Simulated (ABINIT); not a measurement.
Crystal: AlRh.

```
Rh Al
1.0
     2.97732    0.00000    0.00000
     0.00000    2.97732    0.00000
     0.00000    0.00000    2.97732
Rh Al
1 1
Cartesian
  1.4887 1.4887 1.4887
  0.0000 0.0000 0.0000
```

The cell comes from a database or a generator and needn't be the stable form of this composition.

| Item | Value |
| --- | --- |
| Program | ABINIT 10.8.3 (patched build) |
| Task | single point |
| Functional | PBEsol |
| Potentials or basis | PseudoDojo NC SR PBEsol v0.4.1 standard |
| Cutoff | 1197 eV |
| k mesh | 9 × 9 × 9 |
| Occupations | fermi-dirac, width 0.05 eV |
| Spin | no spin polarisation |

On this cell: pressure -1.2 GPa; largest force zero by symmetry; band gap on the k mesh none (metal or under the smearing width).

The same run follows on a disturbed copy (atoms moved at random, drawn with an rms of 0.05 Å):

```
Rh Al
1.0
     2.97732    0.00000    0.00000
     0.00000    2.97732    0.00000
     0.00000    0.00000    2.97732
Rh Al
1 1
Direct
  0.52445 0.52278 0.51101
  0.99278 0.00639 0.00155
```

**Question.** What changes?

**Answer.** The energy (extrapolated to zero smearing) moves by +19.8 meV/atom; pressure -0.3 GPa; largest force 0.730 eV/Å; band gap on the k mesh none (metal or under the smearing width).

Forces in eV/Å, atoms in the order of the input:
```
Rh  -0.623 -0.329 -0.191
Al   0.623  0.329  0.191
```

Stress tensor (GPa, compression positive):
```
-0.49  0.73  0.43
 0.73 -0.19  0.23
 0.43  0.23 -0.11
```

Timing: of two timed runs behind this (PBEsol single point; inputs of 2 atoms), the shorter took 33 s of wall time and the longer 5.5 min, on one thread of Arm Neoverse V2. Launch command: `abinit run.abi > log 2>&1`. The hosts were shared with other jobs.
